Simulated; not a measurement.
MoS2:

```
Mo S
1.0
     1.58000    0.91221    6.15000
    -1.58000    0.91221    6.15000
     0.00000   -1.82443    6.15000
Mo S
1 2
Cartesian
  0.0000 0.0000 0.0000
  0.0000 0.0000 7.6936
  0.0000 0.0000 4.6125
```

Measurements of this composition are mostly on another form, of space group No. 194.

```yaml
Program: an electronic-structure code
Task: relaxation of cell and atoms
Functional: RPBE
Potentials_or_basis: built-in PAW
Cutoff: "420 eV (not typed: the program's choice for these potentials)"
k_mesh: 10 × 10 × 10
Occupations: fermi-dirac, width 0.05 eV
Spin: no spin polarisation
```

At the start: volume 17.73 Å³/atom.

Question: How do energy, volume and symmetry change on relaxing?

Answer: It ends after 13 steps and the volume is 23.91 Å³/atom (+34.9 %); space group R3m (No. 160, to 0.05 Å).

Step by step:
```tsv
step	energy change (eV)	largest force (eV/Å)	volume (Å³)
1	0.0000	0.5936	53.18
2	-0.1027	0.1650	58.70
3	-0.1421	0.0240	60.61
4	-0.1607	0.0488	62.88
5	-0.1646	0.0258	65.37
6	-0.1650	0.0020	64.85
7	-0.1744	0.0003	64.85
8	-0.1795	0.0031	66.55
9	-0.1832	0.0768	69.13
10	-0.1842	0.0025	70.57
11	-0.1841	0.0320	71.76
12	-0.1842	0.0005	71.73
13	-0.1857	0.0004	71.73
```

Final structure:
```cif
data_structure
_symmetry_space_group_name_H-M 'P 1'
_symmetry_Int_Tables_number 1
_cell_length_a 8.2485
_cell_length_b 8.2485
_cell_length_c 8.2485
_cell_angle_alpha 22.441
_cell_angle_beta 22.441
_cell_angle_gamma 22.441
_cell_volume 71.73
loop_
_atom_site_label
_atom_site_type_symbol
_atom_site_fract_x
_atom_site_fract_y
_atom_site_fract_z
_atom_site_occupancy
Mo1 Mo 0.00011 0.00011 0.00011 1
S1 S 0.39830 0.39830 0.39830 1
S2 S 0.26859 0.26859 0.26859 1
```

Caveat: the volume moved by over 15 %; the plane-wave basis is chosen anew once the cell has moved, so the energies of steps on either side of that aren't comparable; the PAW data sets come from PBE, with cores solved anew for the run's functional, which leaves a small shift of forces and pressure.

The RPBE cell relaxation behind this (3 atoms in its input) took 70 s (wall time) on 2 threads of AMD EPYC 7R43 (Zen 3), with a peak memory of 0.55 GiB. The command was `dft run input.yaml --threads 2 --pin off --max-ram 5632MiB --backend cpu --events-out ev --progress --plain --runs-dir out`. The host was shared, and the program was a development build.
